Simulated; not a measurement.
# Ga₂S₃O₁₂: Field gradients at the nuclei

The cell is a Materials Project structure (computed, not necessarily an observed phase), taken as it stands.

Space group R-3:H (No. 148); a = 8.0806, c = 21.9442 Å, γ = 120.00°.

```
site  Wyckoff  site symmetry       x       y       z
 Ga1       6c             3.  0.0000  0.0000  0.1438
 Ga3       6c             3.  0.0000  0.0000  0.3494
   S      18f              1  0.0418  0.3770  0.4160
 O11      18f              1  0.1372  0.4601  0.4739
 O17      18f              1  0.7726  0.8573  0.7015
 O23      18f              1  0.0852  0.2263  0.4003
 O29      18f              1  0.8354  0.2949  0.4228
```

One atom of each set is listed; the run and its k-mesh use a cell of 34 atoms with edges of 8.68, 8.68, 8.68 Å.

All values are calculated (DFT, r2SCAN, plane waves and PAW, scalar-relativistic, 500 eV cutoff, Γ-centred 3×3×3 k-points, Fermi–Dirac smearing 0.02 eV), not measured.

Conventions: |V_zz| ≥ |V_yy| ≥ |V_xx|, η = (V_xx − V_yy)/V_zz, C_Q = eQV_zz/h.

⁷¹Ga: I = 3/2, Q = 107.0 mb; ³³S: I = 3/2, Q = -69.40 mb; ¹⁷O: I = 5/2, Q = -25.58 mb. Nuclear quadrupole moments: year-2017 set (Pyykkö).

| site | atoms | first shell | V_zz (10²¹ V/m²) | η | C_Q (MHz) |
| --- | --- | --- | --- | --- | --- |
| Ga1 | 2 | 6 O at 1.95 Å | -0.69 | 0.00 | -1.77 |
| Ga3 | 2 | 6 O at 1.95–1.96 Å | 0.069 | 0.00 | 0.178 |
| S | 6 | 4 O at 1.46–1.47 Å | 1.19 | 0.63 | -2.00 |
| O11 | 6 | 1 S at 1.46 Å, 1 Ga at 1.95 Å, angle 152° | 15.54 | 0.11 | -9.61 |
| O17 | 6 | 1 S at 1.47 Å, 1 Ga at 1.96 Å, angle 137° | 14.80 | 0.20 | -9.16 |
| O23 | 6 | 1 S at 1.47 Å, 1 Ga at 1.95 Å, angle 143° | 15.31 | 0.18 | -9.47 |
| O29 | 6 | 1 S at 1.46 Å, 1 Ga at 1.95 Å, angle 136° | 14.73 | 0.32 | -9.11 |

An axis of threefold or higher order runs through Ga1 and Ga3, so V_zz lies along it and η is zero. At O11, O17, O23 and O29 V_zz points along the shorter of its two bonds, to S (within 9°) in each case.

The largest force is 0.4 eV/Å, so the atoms aren't at the calculated equilibrium and relaxing them would move these values.

The run took 57 s of wall time (57 s of CPU time) and 2 GiB at its peak, on 1 thread of Intel Xeon 6975P-C (Granite Rapids) (x86_64; 48 cores open to the job, memory cap 2.5 GiB, no GPU), a shared host with a load of 0.6 a core.
